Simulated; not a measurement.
MgIn2S4: In-113 NMR of the central transition

Cell: a Materials Project structure (computed, not necessarily an observed phase).

```cif
data_MgIn2S4
_symmetry_space_group_name_H-M 'Fd-3m:1'
_symmetry_Int_Tables_number 227
_cell_length_a 10.8053
_cell_length_b 10.8053
_cell_length_c 10.8053
_cell_angle_alpha 90.000
_cell_angle_beta 90.000
_cell_angle_gamma 90.000
loop_
_atom_site_label
_atom_site_type_symbol
_atom_site_symmetry_multiplicity
_atom_site_Wyckoff_symbol
_atom_site_fract_x
_atom_site_fract_y
_atom_site_fract_z
Mg Mg 8 a 0.5000 0.5000 0.0000
In In 16 d 0.1250 0.1250 0.6250
S S 32 e 0.8821 0.6179 0.1179
```

One atom of each set is listed; the run and its k-mesh use a cell of 14 atoms with edges of 7.64, 7.64, 7.64 Å.

The numbers come from a DFT calculation (PBE, plane waves and PAW, scalar-relativistic, 420 eV cutoff, Γ-centred 5×5×5 k-points, Fermi–Dirac smearing 0.02 eV).

In-113 has I = 9/2 and Q = 761.0 mb (Pyykkö 2018); at 28.2 T its Larmor frequency is ν₀ = 264.1 MHz (from the bare nuclear moment; shielding lowers the observed one by a per cent or two). Only the quadrupole interaction is simulated: positions count from each site's isotropic chemical shift, and J coupling is left out, as are shift anisotropy and dipolar coupling, which fast spinning averages.

Simulated pattern of one In site (fast magic-angle spinning, Gaussian broadening 0.2 kHz):

offset (kHz), height and a bar:
```
   -4.489          0 
   -4.383          1 
   -4.278          3 #
   -4.172          5 #
   -4.067          5 ##
   -3.961          5 ##
   -3.856          5 ##
   -3.751          6 ##
   -3.645          6 ##
   -3.540          6 ##
   -3.434          6 ##
   -3.329          6 ##
   -3.223          6 ##
   -3.118          6 ##
   -3.013          7 ##
   -2.907          8 ##
   -2.802         25 #######
   -2.696         65 ###################
   -2.591         77 #######################
   -2.485         60 ##################
   -2.380         49 ###############
   -2.275         44 #############
   -2.169         41 ############
   -2.064         39 ############
   -1.958         38 ###########
   -1.853         38 ###########
   -1.747         37 ###########
   -1.642         37 ###########
   -1.537         38 ###########
   -1.431         39 ############
   -1.326         41 ############
   -1.220         43 #############
   -1.115         46 ##############
   -1.009         51 ###############
   -0.904         60 ##################
   -0.799         79 ########################
   -0.693        100 ##############################
   -0.588         70 #####################
   -0.482         17 #####
   -0.377          1
```

Task: Which |C_Q| and η does the pattern imply?

Result: The pattern spans 3.69 kHz before broadening and its centre of gravity is at -1.72 kHz, which fixes P_Q; the places of the horns and steps fix η. That gives P_Q = 18.1 MHz, |C_Q| = 18.1 MHz and η = 0.00. The sign of C_Q can't be read from the pattern.

An axis of threefold or higher order runs through In, so V_zz lies along it and η is zero.

Without spin–orbit coupling (the program notes it for In) the gradients can shift by some per cent, and by up to a factor of two, as the program warns.

The run behind this (14 atoms in its input) took 12 s of wall time on one thread of Intel Xeon 6975P-C (Granite Rapids). Command: `dft run input.yaml --threads 1 --pin off --max-ram 2560MiB --backend cpu --events-out ev --progress --plain --runs-dir out`. The host was shared with other jobs. The program was a development build.
